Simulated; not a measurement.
A 4-atom cell of ScF3 started from a crystallographic database at its r2SCAN geometry, run in a plane-wave code at 3 levels of theory. (Simulation; spin polarisation is off.)

The LDA input:
```yaml
crystal:
  lattice:
    - [2.8493599367, 1.6450787265, 2.3267374852]
    - [-2.8493599367, 1.6450787265, 2.3267374852]
    - [0.0, -3.290157453, 2.3267374852]
  atoms:
    - { symbol: Sc, position: [0.0, 0.0, 0.0] }
    - { symbol: F, position: [0.5, 0.0, 1.0] }
    - { symbol: F, position: [1.0, 0.5, 0.0] }
    - { symbol: F, position: [0.0, 1.0, 0.5] }
kpoints:
  mp_grid: { grid: [6, 6, 6] }
  band_path:
    path:
      - [0.0, 0.0, 0.0]
      - [-3.50768e-05, 0.0, -0.4999999988]
      - [-7.0156e-05, -0.5, -0.500035078]
      - [0.4999298415, -0.5, -0.500035078]
    npoints: 1
hamiltonian:
  xc: lda
scf:
  occupations: { method: fixed }
  n_extra_bands: 5
output:
  forces: true
  stress: true
  eigenvalues: true
  write_density: true
  write_potential: true
  elf: true
  volumetric_format: npy
```

Main results, then, where recorded, the levels near the gap in eV from the Fermi energy (columns number the bands from 0), one row a point of the path (Γ, X, M, R):
```
Crystal: 4 atoms, lattice volume = 65.438 Å³
Symmetry: 12 space group operations
Space group: R-3m (ITA 166)
```
```
Basis set: ecut = 420 eV, 1309 PW (Γ)
k-points: 32 of 216
SCF converged after 7 iterations
Free energy (F): -4477.766786 eV
Fermi energy:    -0.710953 eV
--- Stress (GPa, compression-positive) ---
       -4.141065       0.000000       0.000000
        0.000000      -4.141065       0.000000
        0.000000       0.000000      -4.145378
  P = ⅓ Tr σ = -4.1425 GPa (-41.425 kbar)
```
```tsv
band_11	band_12	band_13	band_14	band_15	band_16	band_17	band_18
-0.576	-0.575	-0.536	-0.536	-0.536	6.148	6.148	6.148
-1.147	-1.147	-0.697	-0.541	-0.541	6.188	7.042	7.042
-1.125	-1.125	-0.941	-0.941	-0.003	7.077	7.078	7.709
-2.253	-2.253	0.000	0.000	0.000	7.754	7.754	7.754
```

With LDA the valence top lies at R and the conduction bottom at Γ, 6.15 eV higher; the smallest vertical gap, at Γ, is 6.68 eV. The lowest empty level at X lies only 40 meV higher, so the place of the conduction bottom isn't settled.

HSE06. Against the first input these blocks differ (the band path and keys that only write files left aside):
```yaml
kpoints:
  mp_grid: { grid: [4, 4, 4] }
hamiltonian:
  xc: hse06
```

```
Basis set: ecut = 420 eV, 1309 PW (Γ)
k-points: 13 of 64
Exchange kernel: α = 0.2500, screened, ω = 0.2079 Å⁻¹, Wigner–Seitz truncation, v(0) = 1035.4734 eV·Å³, q-mesh 4×4×4
hybrid outer 1: dexx = +1.688e-2 eV, tail = 3.45e-5 eV
hybrid outer 2: dexx = +5.906e-7 eV, tail = 1.52e-8 eV, Δε = 1.92e-3 eV
hybrid SCF converged: 2 outer / 10 inner (+2 warm-up)
Free energy (F): -4568.495661 eV
Fermi energy:    -1.943355 eV
--- Stress (GPa, compression-positive) ---
        0.323879       0.000000       0.000000
        0.000000       0.323879       0.000000
        0.000000       0.000000       0.319696
  P = ⅓ Tr σ = 0.3225 GPa (3.225 kbar)
```
```tsv
band_11	band_12	band_13	band_14	band_15	band_16	band_17	band_18
-0.597	-0.597	-0.512	-0.512	-0.512	8.799	8.799	8.799
-1.126	-1.126	-0.713	-0.536	-0.535	8.843	9.705	9.705
-1.107	-1.107	-0.950	-0.950	-0.004	9.748	9.748	10.408
-2.242	-2.242	0.000	0.000	0.000	10.471	10.471	10.472
```

The HSE06 gap is indirect, 8.80 eV (R to Γ), below the direct gap of 9.31 eV at Γ. The mean stress, +0.3 GPa, is small, and the program warns that its thresholds are loose for a hybrid's stress.

PBE0. Against the first input these blocks differ (the band path and keys that only write files left aside):
```yaml
kpoints:
  mp_grid: { grid: [4, 4, 4] }
hamiltonian:
  xc: pbe0
```

```
Basis set: ecut = 420 eV, 1309 PW (Γ)
k-points: 13 of 64
hybrid outer 1: dexx = +2.350e-2 eV, tail = 4.15e-5 eV
hybrid outer 2: dexx = +8.736e-7 eV, tail = 1.98e-8 eV, Δε = 1.23e-3 eV
hybrid SCF converged: 2 outer / 10 inner (+2 warm-up)
Free energy (F): -4569.071684 eV
Fermi energy:    -2.356419 eV
--- Stress (GPa, compression-positive) ---
        0.290649       0.000000       0.000000
        0.000000       0.290649       0.000000
        0.000000       0.000000       0.286481
  P = ⅓ Tr σ = 0.2893 GPa (2.893 kbar)
```
```tsv
band_11	band_12	band_13	band_14	band_15	band_16	band_17	band_18
-0.597	-0.597	-0.507	-0.506	-0.506	9.594	9.594	9.594
-1.133	-1.133	-0.716	-0.532	-0.532	9.638	10.508	10.508
-1.113	-1.113	-0.954	-0.954	-0.004	10.552	10.552	11.216
-2.255	-2.255	0.000	0.000	0.000	11.280	11.280	11.280
```

PBE0 gives an indirect gap of 9.59 eV, from R to Γ; the least direct gap is 10.10 eV at Γ. The mean stress, +0.3 GPa, is small, and the program warns that its thresholds are loose for a hybrid's stress.

The hybrids run on coarser meshes, which limits their stresses and small splittings of levels.

Totals of different functionals can't be compared.

Wall times with 4 atoms in the input: LDA single point, 1.6 s; PBE band structure, 2.4 s; r2SCAN relaxation, 11 s; PBE relaxation, 33 s; PBE0 single point, 35 s; HSE06 single point, 39 s. They ran on 2 threads (processor not recorded). Launch command: `dft run input.yaml --threads 2 --pin off --max-ram 2211MiB --backend cpu --events-out ev --progress --plain --runs-dir out`. The times give a sense of scale, and aren't a controlled comparison. The program was a development build.
